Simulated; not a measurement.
**Property card for SnAu**

Method: DFT r2SCAN, scalar-relativistic, plane waves, PAW.

Cutoff 500 eV; k points 12×12×8 on the computed 4-atom cell (Γ-centred); Gaussian smearing, width 0.10 eV; no spin polarisation.

The structure is relaxed at this level of theory with its symmetry kept. Whether it is the stable form of this composition wasn't checked.

```cif
data_structure
_symmetry_space_group_name_H-M 'P 1'
_symmetry_Int_Tables_number 1
_cell_length_a 4.3553
_cell_length_b 4.3553
_cell_length_c 5.6070
_cell_angle_alpha 90.000
_cell_angle_beta 90.000
_cell_angle_gamma 120.000
_cell_volume 92.11
loop_
_atom_site_label
_atom_site_type_symbol
_atom_site_fract_x
_atom_site_fract_y
_atom_site_fract_z
_atom_site_occupancy
Sn1 Sn 0.33333 0.66667 0.25000 1
Sn2 Sn 0.66667 0.33333 0.75000 1
Au1 Au 0.00000 0.00000 0.00000 1
Au2 Au 0.00000 0.00000 0.50000 1
```

```json
{"Space group": "P6_3/mmc (No. 194)", "Volume per atom": "23.03 Å³", "Formation energy from the elements' standard states (uncorrected)": "-0.130 eV/atom", "Generalised Kohn–Sham band gap": "none (metal)", "Density of states at the Fermi level": "1.31 states/eV per cell", "Löwdin character within 0.5 eV of the Fermi level": "Sn 5p 62 %, Sn 5s 13 %, Au 5d 13 %, unprojected 6 %", "Bulk modulus": "84 GPa", "Its pressure derivative": "5.2", "Bader charges (e)": "Sn (2 in the cell) 0.68, Au (2 in the cell) -0.68"}
```

Spin-orbit coupling is left out, which matters for the bands of heavy elements.

Cost: 8 of the runs behind this took 8 s to 4.4 min of wall time each (median 2.5 min), on one thread of Arm Neoverse V1 (where recorded). For example: r2SCAN fixed-volume relaxation (4 runs), 2.3 to 2.8 min each; r2SCAN single point, 3 min; r2SCAN cell relaxation, 4.4 min. The times give a sense of scale, and aren't a controlled comparison. Some hosts were shared with other jobs. The program was a development build.
